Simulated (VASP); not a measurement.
Set up this calculation in VASP 6.6.1, as the native input.

- Task: band structure
- Functional: PBE
- Potentials or basis: VASP PAW PBE potentials, release 64 (Hf_pv, Si)
- Cutoff: 520 eV
- k mesh: 8 × 8 × 7
- Occupations: fermi-dirac, width 0.05 eV
- Spin: no spin polarisation
- Further INCAR settings: ALGO = Normal; EDIFF = 1e-07; NBANDS = 27

The structure of HfSi2 lies in POSCAR:

```
HfSi2
1.0
    1.8360000000     -7.2850000000      0.0000000000
    1.8360000000      7.2850000000      0.0000000000
    0.0000000000      0.0000000000      3.6410000000
Hf Si
2 4
Direct
    0.1060000000      0.8940000000      0.2500000000
    0.8940000000      0.1060000000      0.7500000000
    0.7500000000      0.2500000000      0.2500000000
    0.2500000000      0.7500000000      0.7500000000
    0.4410000000      0.5590000000      0.2500000000
    0.5590000000      0.4410000000      0.7500000000
```

These files were run (other wordings do the same):

INCAR

```
SYSTEM = HfSi2
PREC     = Accurate       ! precision mode
ENCUT    = 520            ! plane-wave cutoff, eV
EDIFF    = 1E-7           ! SCF threshold, eV
ISMEAR   = -1             ! smearing method
SIGMA    = 0.05           ! smearing width, eV
LREAL    = .FALSE.        ! projectors in reciprocal space
LASPH    = .TRUE.         ! aspherical terms in the spheres
NELM     = 60             ! most SCF steps
ALGO     = Normal         ! electronic algorithm
ISIF     = 2              ! what is computed and relaxed
LWAVE    = .FALSE.        ! write WAVECAR
LCHARG   = .FALSE.        ! write CHGCAR
LMAXMIX  = 4              ! l up to which the mixer works
GGA      = PE             ! functional
NBANDS   = 27             ! bands
```

KPOINTS

```
Automatic mesh
0
G
  8 8 7
  0 0 0
```

KPOINTS_OPT

```
path GXSRAZGYX1A1TY,ZT
20
line-mode
reciprocal
 0.0000000000  0.0000000000  0.0000000000  G
 0.2658791134  0.2658791134  0.0000000000  X

 0.2658791134  0.2658791134  0.0000000000  X
 0.0000000000  0.5000000000  0.0000000000  S

 0.0000000000  0.5000000000  0.0000000000  S
 0.0000000000  0.5000000000  0.5000000000  R

 0.0000000000  0.5000000000  0.5000000000  R
 0.2658791134  0.2658791134  0.5000000000  A

 0.2658791134  0.2658791134  0.5000000000  A
 0.0000000000  0.0000000000  0.5000000000  Z

 0.0000000000  0.0000000000  0.5000000000  Z
 0.0000000000  0.0000000000  0.0000000000  G

 0.0000000000  0.0000000000  0.0000000000  G
-0.5000000000  0.5000000000  0.0000000000  Y

-0.5000000000  0.5000000000  0.0000000000  Y
-0.2658791134  0.7341208866  0.0000000000  X1

-0.2658791134  0.7341208866  0.0000000000  X1
-0.2658791134  0.7341208866  0.5000000000  A1

-0.2658791134  0.7341208866  0.5000000000  A1
-0.5000000000  0.5000000000  0.5000000000  T

-0.5000000000  0.5000000000  0.5000000000  T
-0.5000000000  0.5000000000  0.0000000000  Y

 0.0000000000  0.0000000000  0.5000000000  Z
-0.5000000000  0.5000000000  0.5000000000  T
```

Potentials or basis: VASP PAW PBE potentials, release 64 (Hf_pv, Si).

Launch:

```bash
$ cat potpaw_PBE.64/Hf_pv/POTCAR potpaw_PBE.64/Si/POTCAR > POTCAR
$ mpirun -np 1 vasp_std > vasp.out
```

It gave:

The pressure is 1.2 GPa and the largest force is 0.672 eV/Å. The band gap along the path is none (metal or under the smearing width).

Caveat: spin-orbit coupling is left out, which moves the levels of the heavy elements.

It took 11 min on 1 thread of Intel(R) Xeon(R) Platinum 8259CL CPU @ 2.50GHz (Skylake/Cascade Lake), with other jobs on the host, peak memory 0.48 GiB.
